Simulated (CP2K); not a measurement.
# Mn (P6_3/mmc) in CP2K: further runs

One crystal, Mn, is run at these levels: PBE; tasks: single point.

All numbers are computed with CP2K 2026.2; they aren't measurements. Logs are shortened: lines on timing, memory, paths and dates and some standing lists are left out, and cuts for length are marked.

## Step 1: Starting point

Symmetry: P6_3/mmc, No. 194, hexagonal system. The conventional cell has a = 2.484 Å, b = 2.484 Å, c = 4.026 Å, α = 90.00°, β = 90.00°, γ = 120.00°. Mn (site symmetry -6m2) is surrounded by 12 Mn at 2.47 to 2.48 Å.

This isn't the form of Mn at room conditions, which is a 58-atom cubic cell.

## Step 2: Single point, PBE, collinear spin, ferromagnetic start

Input file mn_scf.inp:

```
&GLOBAL
  PROJECT mn_scf
  RUN_TYPE ENERGY_FORCE
  PRINT_LEVEL LOW
&END GLOBAL
&FORCE_EVAL
  METHOD QS
  STRESS_TENSOR ANALYTICAL
  &DFT
    BASIS_SET_FILE_NAME BASIS_MOLOPT
    POTENTIAL_FILE_NAME GTH_POTENTIALS
    UKS T
    MULTIPLICITY 17
    &MGRID
      CUTOFF 500
      REL_CUTOFF 60
      NGRIDS 4
    &END MGRID
    &QS
      METHOD GPW
      EPS_DEFAULT 1.0E-10
    &END QS
    &KPOINTS
      SCHEME MONKHORST-PACK 9 9 5
      GAMMA_CENTERED T
      SYMMETRY T
      SYMMETRY_BACKEND SPGLIB
    &END KPOINTS
    &SCF
      SCF_GUESS ATOMIC
      EPS_SCF 1.0E-6
      MAX_SCF 150
      ADDED_MOS 26 42
      CHOLESKY OFF
      EPS_EIGVAL 1.0E-7
      &DIAGONALIZATION ON
        ALGORITHM STANDARD
      &END DIAGONALIZATION
      &MIXING ON
        METHOD PULAY_MIXING
        ALPHA 0.4
        BETA 1.5
        NBUFFER 6
      &END MIXING
      &SMEAR ON
        METHOD FERMI_DIRAC
        ELECTRONIC_TEMPERATURE [K] 580.226
      &END SMEAR
    &END SCF
    &XC
      &XC_FUNCTIONAL PBE
      &END XC_FUNCTIONAL
    &END XC
    &PRINT
      &KPOINTS ON
      &END KPOINTS
      &MULLIKEN ON
      &END MULLIKEN
      &MO ON
        ENERGIES T
        OCCUPATION_NUMBERS T
        &EACH
          QS_SCF 0
        &END EACH
        ADD_LAST NUMERIC
      &END MO
      &LOWDIN ON
      &END LOWDIN
      &HIRSHFELD ON
        SHAPE_FUNCTION DENSITY
      &END HIRSHFELD
    &END PRINT
  &END DFT
  &SUBSYS
    &CELL
      A 4.9672915410 0.0000000000 0.0000000000
      B -1.2418228853 2.1509003313 0.0000000000
      C 0.0000000000 0.0000000000 4.0261950000
      PERIODIC XYZ
    &END CELL
    &COORD
      Mn  -0.0000000004 1.4339335543 1.0065487500
      Mn  2.4836457701 1.4339335543 1.0065487500
      Mn  1.2418228856 0.7169667770 3.0196462500
      Mn  3.7254686556 0.7169667770 3.0196462500
    &END COORD
    &KIND Mn
      BASIS_SET DZVP-MOLOPT-SR-GTH-q15
      POTENTIAL GTH-PBE-q15
      MAGNETIZATION 4.0
    &END KIND
    &PRINT
      &ATOMIC_COORDINATES ON
      &END ATOMIC_COORDINATES
      &CELL ON
      &END CELL
      &SYMMETRY ON
      &END SYMMETRY
    &END PRINT
  &END SUBSYS
  &PRINT
    &FORCES ON
    &END FORCES
    &STRESS_TENSOR ON
    &END STRESS_TENSOR
  &END PRINT
&END FORCE_EVAL
```

Potentials or basis: GTH_POTENTIALS Mn GTH-PBE-q15; DZVP-MOLOPT-SR-GTH basis.

Command:

```
> OMP_NUM_THREADS=1 cp2k.psmp -i mn_scf.inp -o mn_scf.out
```

mn_scf.out:

```text

 CP2K| version string:                                       CP2K version 2026.2
 CP2K| Input file name                                                mn_scf.inp

 GLOBAL| Force Environment number                                              1
 GLOBAL| Basis set file name                                        BASIS_MOLOPT
 GLOBAL| Potential file name                                      GTH_POTENTIALS
 GLOBAL| MM Potential file name                                     MM_POTENTIAL
 GLOBAL| Coordinate file name                                      __STD_INPUT__
 GLOBAL| Method name                                                        CP2K
 GLOBAL| Project name                                                     mn_scf
 GLOBAL| Run type                                                   ENERGY_FORCE
 GLOBAL| FFT library                                                       FFTW3
 GLOBAL| Diagonalization library                                       ScaLAPACK
 GLOBAL| Cholesky decomposition library                                ScaLAPACK
 GLOBAL| DGEMM library                                                      BLAS
 GLOBAL| Direct generalized diagonalization requested                          F
 GLOBAL| Matrix multiplication library                                 ScaLAPACK
 GLOBAL| Global print level                                                  LOW
 GLOBAL| Total number of message passing processes                             1
 GLOBAL| Number of threads for this process                                    1
 GLOBAL| CPU model name                                                  UNKNOWN

 CELL| Volume [angstrom^3]:                                            43.016467
 CELL| Vector a [angstrom]:       4.967     0.000     0.000   |a| =     4.967292
 CELL| Vector b [angstrom]:      -1.242     2.151     0.000   |b| =     2.483646
 CELL| Vector c [angstrom]:       0.000     0.000     4.026   |c| =     4.026195
 CELL| Angle (b,c), alpha [degree]:                                    90.000000
 CELL| Angle (a,c), beta  [degree]:                                    90.000000
 CELL| Angle (a,b), gamma [degree]:                                   120.000000
 CELL| Numerically orthorhombic:                                              NO
 CELL| Periodicity                                                           XYZ

 CELL_REF| Volume [angstrom^3]:                                        43.016467
 CELL_REF| Vector a [angstrom     4.967     0.000     0.000   |a| =     4.967292
 CELL_REF| Vector b [angstrom    -1.242     2.151     0.000   |b| =     2.483646
 CELL_REF| Vector c [angstrom     0.000     0.000     4.026   |c| =     4.026195
 CELL_REF| Angle (b,c), alpha [degree]:                                90.000000
 CELL_REF| Angle (a,c), beta  [degree]:                                90.000000
 CELL_REF| Angle (a,b), gamma [degree]:                               120.000000
 CELL_REF| Numerically orthorhombic:                                          NO
 CELL_REF| Periodicity                                                       XYZ
[... 9 lines left out ...]
 TOTAL NUMBERS AND MAXIMUM NUMBERS

  Total number of            - Atomic kinds:                                   1
                             - Atoms:                                          4
                             - Shell sets:                                     4
                             - Shells:                                        32
                             - Primitive Cartesian functions:                 24
                             - Cartesian basis functions:                    124
                             - Spherical basis functions:                    104

  Maximum angular momentum of- Orbital basis functions:                        3
                             - Local part of the GTH pseudopotential:          2
                             - Non-local part of the GTH pseudopotential:      3

 MODULE QUICKSTEP: ATOMIC COORDINATES IN ANGSTROM

   Atom Kind Element         X             Y             Z       Z(eff)     Mass
      1    1 Mn   25     -0.000000      1.433934      1.006549  15.0000  54.9380
      2    1 Mn   25      2.483646      1.433934      1.006549  15.0000  54.9380
      3    1 Mn   25      1.241823      0.716967      3.019646  15.0000  54.9380
      4    1 Mn   25      3.725469      0.716967      3.019646  15.0000  54.9380

 Crystal Symmetry Information
       International Symbol:                                            P6_3/mmc
       Point Group Symbol:                                                   mmm
       Schoenflies Symbol:                                                 D6h^4
       Number of Symmetry Operations:                                         16

 SCF PARAMETERS         Density guess:                                    ATOMIC
                        --------------------------------------------------------
[... 94 lines left out ...]

 SCF WAVEFUNCTION OPTIMIZATION

  Step     Update method      Time    Convergence         Total energy    Change
  ------------------------------------------------------------------------------
     1 NoMix/Diag. 0.40E+00   10.2     0.82566835      -418.6832637678 -4.19E+02
     2 Pulay/Diag. 0.40E+00   11.4     0.03649727      -416.6282563966  2.06E+00
     3 Pulay/Diag. 0.40E+00   11.3     0.09085757      -416.8294919761 -2.01E-01
     4 Pulay/Diag. 0.40E+00   11.4     0.03972487      -417.6108023701 -7.81E-01
     5 Pulay/Diag. 0.40E+00   11.4     0.59992044      -417.2658299462  3.45E-01
     6 Pulay/Diag. 0.40E+00   11.1     0.17114465      -413.0099266806  4.26E+00
     7 Pulay/Diag. 0.40E+00   11.3     0.42563410      -416.3725180763 -3.36E+00
     8 Pulay/Diag. 0.40E+00   11.4     0.17554669      -416.1927686430  1.80E-01
     9 Pulay/Diag. 0.40E+00   11.3     0.01035792      -418.0446229256 -1.85E+00
    10 Pulay/Diag. 0.40E+00   11.4     0.01548762      -417.5597023781  4.85E-01
    11 Pulay/Diag. 0.40E+00   11.4     0.01336950      -416.6873055033  8.72E-01
[... 7 lines left out ...]
    19 Pulay/Diag. 0.40E+00   11.5     0.00067550      -416.4362556810  3.48E-05
    20 Pulay/Diag. 0.40E+00   11.4     0.00022361      -416.4371201866 -8.65E-04
    21 Pulay/Diag. 0.40E+00   11.5     0.00001053      -416.4360705095  1.05E-03
    22 Pulay/Diag. 0.40E+00   11.1     0.00001517      -416.4368013754 -7.31E-04
    23 Pulay/Diag. 0.40E+00   11.8     0.00001839      -416.4363506750  4.51E-04
    24 Pulay/Diag. 0.40E+00   12.0     0.00000793      -416.4363886293 -3.80E-05
    25 Pulay/Diag. 0.40E+00   11.9     0.00000613      -416.4364977703 -1.09E-04
    26 Pulay/Diag. 0.40E+00   11.8     0.00000662      -416.4364930057  4.76E-06
    27 Pulay/Diag. 0.40E+00   11.8     0.00000259      -416.4364851878  7.82E-06
    28 Pulay/Diag. 0.40E+00   11.9     0.00000079      -416.4364951911 -1.00E-05

  *** SCF run converged in    28 steps ***

  Electronic density on regular grids:        -59.9999999704        0.0000000296
  Core density on regular grids:               59.9999999983       -0.0000000017
  Total charge density on r-space grids:        0.0000000279
  Total charge density g-space grids:           0.0000000279

  Overlap energy of the core charge distribution:               0.00000000000000
  Self energy of the core charge distribution:               -695.57619889449415
  Core Hamiltonian energy:                                    191.07796399739510
  Hartree energy:                                             134.32897881920903
  Exchange-correlation energy:                                -46.26569509121921
  Electronic entropic energy:                                  -0.00154402159371
  Fermi energy:                                                 0.56733804980570

  Total energy:                                              -416.43649519112046
  Total energy (extrapolated to T->0):                       -416.43572318032358

 MO| ALPHA EIGENVALUES AND OCCUPATION NUMBERS FOR K POINT 1
 MO|
 MO|  Index      Eigenvalue [a.u.]        Eigenvalue [eV]             Occupation
 MO|      1              -2.433804             -66.227178               1.000000
 MO|      2              -2.433062             -66.206981               1.000000
 MO|      3              -2.433061             -66.206959               1.000000
 MO|      4              -2.432683             -66.196666               1.000000
 MO|      5              -1.191994             -32.435812               1.000000
 MO|      6              -1.191457             -32.421185               1.000000
[... 972 lines left out ...]
 MO|     63               1.962548              53.403642               0.000000
 MO|     64               2.046041              55.675613               0.000000
 MO| Sum:                                                              30.123048
 MO| E(Fermi):            0.567338 a.u.         15.438053 eV
 MO| Band gap:            0.009591 a.u.          0.260984 eV

 [... the levels of further k-points ...]

  Integrated spin density:                                         -0.0000000110
  Integrated absolute spin density:                                 0.0000057753

 !-----------------------------------------------------------------------------!
                     Mulliken Population Analysis

 #  Atom  Element  Kind  Atomic population (alpha,beta) Net charge  Spin moment
       1     Mn       1         7.500000     7.500001    -0.000000    -0.000001
       2     Mn       1         7.500001     7.499999     0.000000     0.000002
       3     Mn       1         7.500001     7.499999    -0.000000     0.000001
       4     Mn       1         7.499999     7.500001     0.000000    -0.000002
 # Total charge and spin       30.000000    30.000000    -0.000000    -0.000000

 !-----------------------------------------------------------------------------!

 !-----------------------------------------------------------------------------!
                           Hirshfeld Charges

  #Atom  Element  Kind  Ref Charge     Population       Spin moment  Net charge
      1       Mn     1      15.000    7.500   7.500           -0.000     -0.000
      2       Mn     1      15.000    7.500   7.500            0.000      0.000
      3       Mn     1      15.000    7.500   7.500            0.000     -0.000
      4       Mn     1      15.000    7.500   7.500           -0.000      0.000

  Total Charge                                                           -0.000
 !-----------------------------------------------------------------------------!

 LOWDIN POPULATION ANALYSIS

 #  Atom  Element  Kind  Atomic population (alpha,beta) Net charge  Spin moment
       1     Mn       1         7.500000     7.500001    -0.000000    -0.000001
       2     Mn       1         7.500001     7.499999     0.000000     0.000002
       3     Mn       1         7.500001     7.500000    -0.000000     0.000001
       4     Mn       1         7.499999     7.500001     0.000000    -0.000002
 # Total charge and spin       30.000000    30.000000    -0.000000    -0.000000

 ENERGY| Total FORCE_EVAL ( QS ) energy [hartree]           -416.436490636037149

 FORCES| Atomic forces [hartree/bohr]
 FORCES|   Atom     x               y               z               |f|
 FORCES|      1 -1.04647665E-05 -5.99251586E-06  5.26245335E-09   1.20590883E-05
 FORCES|      2 -1.04606066E-05 -5.99015911E-06  5.27229779E-09   1.20543073E-05
 FORCES|      3  1.04669881E-05  5.99380330E-06 -5.26191224E-09   1.20616560E-05
 FORCES|      4  1.04584026E-05  5.98887128E-06 -5.27290161E-09   1.20517547E-05
 FORCES| Sum     1.75611609E-11 -3.92296005E-13 -6.27137734E-14
 FORCES| Total atomic force                                       1.75656540E-11

 STRESS| Analytical stress tensor [bar]
 STRESS|                        x                   y                   z
 STRESS|      x       -2.62437808769E+04   4.59196781475E+02   3.99788294946E-03
 STRESS|      y        4.59196781475E+02  -2.67514708318E+04   2.30845873190E-03
 STRESS|      z        3.99788294946E-03   2.30845873190E-03  -4.07585885972E+04
 STRESS| 1/3 Trace                                            -3.12512801020E+04
 STRESS| Determinant                                          -2.86063696335E+13

 STRESS| Eigenvectors and eigenvalues of the analytical stress tensor [bar]
 STRESS|                        1                   2                   3
 STRESS| Eigenvalues  -4.07585885972E+04  -2.70223152450E+04  -2.59729364637E+04
 STRESS|      x          -0.000000270501     -0.508035197158      0.861336309724
 STRESS|      y          -0.000000155938      0.861336309724      0.508035197158
 STRESS|      z           1.000000000000     -0.000000003109      0.000000312215
```

Run time: 5.9 min. Hardware: 1 thread of Arm Neoverse V2, shared host; peak memory 0.6 GiB.

Results:

* Free energy: -11331.8132 eV
* Pressure: -3.1 GPa
* Band gap on the k mesh: none (metal or under the smearing width)
* Net moment: 0.00 μB per cell
* Absolute moment: 0.00 μB per cell

Caveat: the starting moments collapsed, and a magnetic state may lie lower; the basis of atomic orbitals isn't converged, which shifts pressures, moduli and gaps.

## Step 3: Single point, PBE, collinear spin, ferromagnetic start

mn_scf.inp, as its differences from that of step 2:

```diff
@@ -12,3 +12,3 @@
     UKS T
-    MULTIPLICITY 17
+    MULTIPLICITY 23
     &MGRID
@@ -32,3 +32,3 @@
       MAX_SCF 150
-      ADDED_MOS 26 42
+      ADDED_MOS 26 48
       CHOLESKY OFF
@@ -89,3 +89,3 @@
       POTENTIAL GTH-PBE-q15
-      MAGNETIZATION 4.0
+      MAGNETIZATION 5.5
     &END KIND
```

Potentials or basis: GTH_POTENTIALS Mn GTH-PBE-q15; DZVP-MOLOPT-SR-GTH basis.

Command:

```
> OMP_NUM_THREADS=1 cp2k.psmp -i mn_scf.inp -o mn_scf.out
```

It took 5.2 min on 1 thread of Arm Neoverse V2, shared host; peak memory 0.6 GiB.

Results (log left out):

```yaml
Free_energy: -11331.8132 eV
Pressure: -3.1 GPa
Net_moment: 0.00 μB per cell
Absolute_moment: 0.00 μB per cell
```

Stress tensor (GPa, compression positive):
```
-2.62  0.05  0.00
 0.05 -2.68  0.00
 0.00  0.00 -4.08
```

Caveat: the starting moments collapsed, and a magnetic state may lie lower; the basis of atomic orbitals isn't converged, which shifts pressures, moduli and gaps.

## Step 4: Single point, PBE, collinear spin, antiferromagnetic start

mn_scf.inp, as its differences from that of step 3:

```diff
@@ -12,3 +12,3 @@
     UKS T
-    MULTIPLICITY 23
+    MULTIPLICITY 1
     &MGRID
@@ -32,3 +32,3 @@
       MAX_SCF 150
-      ADDED_MOS 26 48
+      ADDED_MOS 26 26
       CHOLESKY OFF
@@ -81,11 +81,18 @@
     &COORD
-      Mn  -0.0000000004 1.4339335543 1.0065487500
-      Mn  2.4836457701 1.4339335543 1.0065487500
-      Mn  1.2418228856 0.7169667770 3.0196462500
-      Mn  3.7254686556 0.7169667770 3.0196462500
+      Mn1 -0.0000000004 1.4339335543 1.0065487500
+      Mn2 2.4836457701 1.4339335543 1.0065487500
+      Mn1 1.2418228856 0.7169667770 3.0196462500
+      Mn2 3.7254686556 0.7169667770 3.0196462500
     &END COORD
-    &KIND Mn
+    &KIND Mn1
+      ELEMENT Mn
       BASIS_SET DZVP-MOLOPT-SR-GTH-q15
       POTENTIAL GTH-PBE-q15
-      MAGNETIZATION 5.5
+      MAGNETIZATION 4.0
+    &END KIND
+    &KIND Mn2
+      ELEMENT Mn
+      BASIS_SET DZVP-MOLOPT-SR-GTH-q15
+      POTENTIAL GTH-PBE-q15
+      MAGNETIZATION -4.0
     &END KIND
```

Command:

```
> OMP_NUM_THREADS=1 cp2k.psmp -i mn_scf.inp -o mn_scf.out
```

Run time: 13 min. Hardware: 1 thread of Arm Neoverse V2, shared host; peak memory 0.59 GiB.

The run converged. Its results:

```
Free energy            : -11331.8132 eV
Pressure               : -3.1 GPa
Band gap on the k mesh : none (metal or under the smearing width)
Net moment             : 0.00 μB per cell
Absolute moment        : 0.00 μB per cell
```

Stress tensor (GPa, compression positive):
```
-2.62  0.05  0.00
 0.05 -2.68  0.00
 0.00  0.00 -4.08
```

Levels at points of the mesh, in eV from the Fermi level:
Spin up:
```csv
k point,band 28,band 29,band 30,band 31,band 32,band 33
"(0.00, 0.00, 0.00)",-0.47,-0.47,-0.42,0.06,0.06,0.73
```
Spin down:
```csv
k point,band 27,band 28,band 29,band 30,band 31,band 32,band 33,band 34
"(0.00, 0.00, 0.00)",-0.94,-0.47,-0.47,-0.42,0.06,0.06,0.73,1.63
```

Caveat: the starting moments collapsed, and a magnetic state may lie lower; the basis of atomic orbitals isn't converged, which shifts pressures, moduli and gaps.

[end of part 1 of 2]
